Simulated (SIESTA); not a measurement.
The system is MnAu.

```
CELL_PARAMETERS angstrom
3.18872 0.00000 0.00000
0.00000 3.18872 0.00000
0.00000 0.00000 3.30986
ATOMIC_POSITIONS crystal
Au 0.00000 0.00000 0.00000
Mn 0.50000 0.50000 0.50000
```

The cell comes from a database or a generator and needn't be the stable form of this composition.

- Program: SIESTA 5.4.2
- Task: single point
- Functional: PBE
- Potentials or basis: PseudoDojo 0.4 standard (PBE files)
- Basis: DZP (energy shift 0.003 Ry; two zetas on semicore shells)
- Grid cutoff: 800 Ry
- Energy shift: 0.003 Ry
- k mesh: 8 × 8 × 8
- Occupations: fermi-dirac, width 0.05 eV
- Spin: collinear spin, ferromagnetic start
- Starting moments: [0.0, 4.0] μB

On this cell: pressure -0.3 GPa; largest force under 0.003 eV/Å; net moment 4.16 μB per cell; site moments Au -0.22; Mn +4.39 μB; band gap on the k mesh none (metal or under the smearing width).

The same run follows on a disturbed copy (atoms moved at random, drawn with an rms of 0.05 Å):

```xyz
2
Lattice="3.1887 0.0000 0.0000 0.0000 3.1887 0.0000 0.0000 0.0000 3.3099" Properties=species:S:1:pos:R:3 pbc="T T T"
Au   -0.0587   -0.0205    0.0332
Mn    1.5909    1.5994    1.6663
```

Q: What changes?

A: The energy (extrapolated to zero smearing) moves by +4.5 meV/atom; pressure -0.1 GPa; largest force 0.283 eV/Å; net moment 4.16 μB per cell; site moments Au -0.22; Mn +4.38 μB; band gap on the k mesh none (metal or under the smearing width).

Forces on the atoms (eV/Å):
```
Au   0.238  0.112 -0.105
Mn  -0.237 -0.112  0.105
```

Stress tensor (GPa, compression positive):
```
 0.10  0.11 -0.10
 0.11  0.16 -0.01
-0.10 -0.01 -0.61
```

Caveats: short orbitals over semicore shells can move pressures by several GPa; the basis of atomic orbitals isn't converged, which shifts pressures, moduli and gaps.

Run times: two timed runs behind this (PBE single point; inputs of 2 atoms) took 58 s of wall time each, on one thread of AMD EPYC 9R45 (Zen 5). Launch command: `siesta < MnAu.fdf > MnAu.out 2>&1`. The hosts were shared with other jobs, which can slow a run.
